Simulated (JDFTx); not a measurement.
## LaP: equation of state with r2SCAN

The system is LaP.

```xyz
2
Lattice="0.0000 3.0125 3.0125 3.0125 0.0000 3.0125 3.0125 3.0125 0.0000" Properties=species:S:1:pos:R:3 pbc="T T T"
La    0.0000    0.0000    0.0000
P     3.0125    3.0125    3.0125
```

```yaml
Program: JDFTx 1.7.0 (patched build)
Task: equation of state
Functional: r2SCAN
Potentials_or_basis: SG15-PBE-1.2 with smoothed tails
Cutoff: 1088 eV
Density_cutoff: 8708 eV
k_mesh: 6 × 6 × 6
Occupations: fermi-dirac, width 0.05 eV
Spin: no spin polarisation
```

```json
{
 "Equilibrium volume": "27.93 Å³/atom",
 "Bulk modulus": "76 GPa",
 "Pressure derivative of the bulk modulus": "4.0"
}
```

Energy against volume, from the lowest point:
| volume (Å³/atom) | energy (meV/atom) |
| --- | --- |
| 25.699 | 48.36 |
| 26.245 | 26.57 |
| 26.792 | 11.67 |
| 27.339 | 3.01 |
| 27.886 | 0.00 |
| 28.432 | 2.11 |
| 28.979 | 8.85 |

Caveat: the potentials were made for another functional, which shifts forces and pressure. Zero-point motion and thermal expansion aren't in these numbers.
